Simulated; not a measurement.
AgAu: the effect of functional

The system is AgAu.

```
Au Ag
1.0
     2.87525    0.00000    0.00000
    -1.43762    2.49004    0.00000
     0.00000    0.00000    4.60102
Au Ag
1 1
Cartesian
  1.4376 0.8300 0.0000
  0.0000 0.0000 2.3005
```

The cell comes from a database or a generator and needn't be the stable form of this composition.

The cell isn't the ideal one: volume scaled by 0.94.

Alike in all runs:

```yaml
Program: an electronic-structure code
Task: single point
Potentials_or_basis: all-electron LAPW, scalar-relativistic
Cutoff: 254 eV (chosen from the basis error)
Basis_error_allowed: 0.001 eV/atom
k_mesh: 10 × 10 × 6
Occupations: fermi-dirac, width 0.05 eV
Spin: no spin polarisation
```

```csv
functional,pressure (GPa)
LDA,?
PBEsol,3.5
r2SCAN,8.7
```

Q: What does the run with functional LDA give?

A: Pressure -1.4 GPa.

Runs at the PBE level aren't shown here.

Wall time of the runs with 2 atoms in the input: LDA single point, 45 s; PBEsol single point, 48 s; r2SCAN single point, 52 s. They ran on one thread of Intel Xeon at 2.7 GHz. This isn't a like-for-like benchmark. The hosts were shared, and the program was a development build.
